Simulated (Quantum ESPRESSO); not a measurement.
MnNi3 under changes of volume

One of the cells (11.596 Å³/atom); the others are scaled copies at fixed shape and fractional positions:

```
Ni Mn
1.0
     3.59300    0.00000    0.00000
     0.00000    3.59300    0.00000
     0.00000    0.00000    3.59300
Ni Mn
3 1
Direct
  0.50000 0.50000 0.00000
  0.50000 0.00000 0.50000
  0.00000 0.50000 0.50000
  0.00000 0.00000 0.00000
```

```yaml
Program: Quantum ESPRESSO 7.5
Functional: LDA
Potentials_or_basis: GBRV 1.5 LDA
Cutoff: 612 eV
Density_cutoff: 4898 eV
k_mesh: 7 × 7 × 7
Occupations: fermi-dirac, width 0.05 eV
Spin: collinear spin, ferromagnetic start
Starting_moments: "[1.0, 1.0, 1.0, 4.0] μB"
```

```tsv
volume (Å³/atom)	energy over the lowest point (meV/atom)	pressure (GPa)	moment (μB per cell)
10.900	0.00	-11.3	4.41
11.132	18.40	-14.9	4.50
11.364	41.62	-17.9	4.59
11.596	?	?	?
11.828	100.04	-23.0	4.77
12.060	134.25	-25.0	4.85
12.292	171.15	-26.7	4.92
```

Problem. What does the run at 11.596 Å³/atom give?

Solution. Energy over the lowest point 69.00 meV/atom; pressure -20.7 GPa; moment 4.68 μB per cell.

Worked out: A Birch-Murnaghan fit of order 3 (a polynomial in V^(-2/3)) to the other rows has no minimum within the range. It gives 69.01 meV/atom at 11.596 Å³/atom, against the run's 69.00, and -dE/dV = -20.2 GPa, against -20.7. A parabola through the other rows of the moment, of slope 0.371 μB per Å³/atom there, gives 4.68 μB, against the run's 4.68.

Energies are extrapolated to zero smearing.

Time and hardware: 7 timed runs behind this (LDA single point; inputs of 4 atoms) took 46 to 63 s of wall time each (median 53 s), on 2 MPI ranks of Arm Neoverse V2. Launch command: `OMP_NUM_THREADS=1 mpirun -n 2 pw.x -nk 2 -in pw.in > pw.out`. The hosts were shared with other jobs.
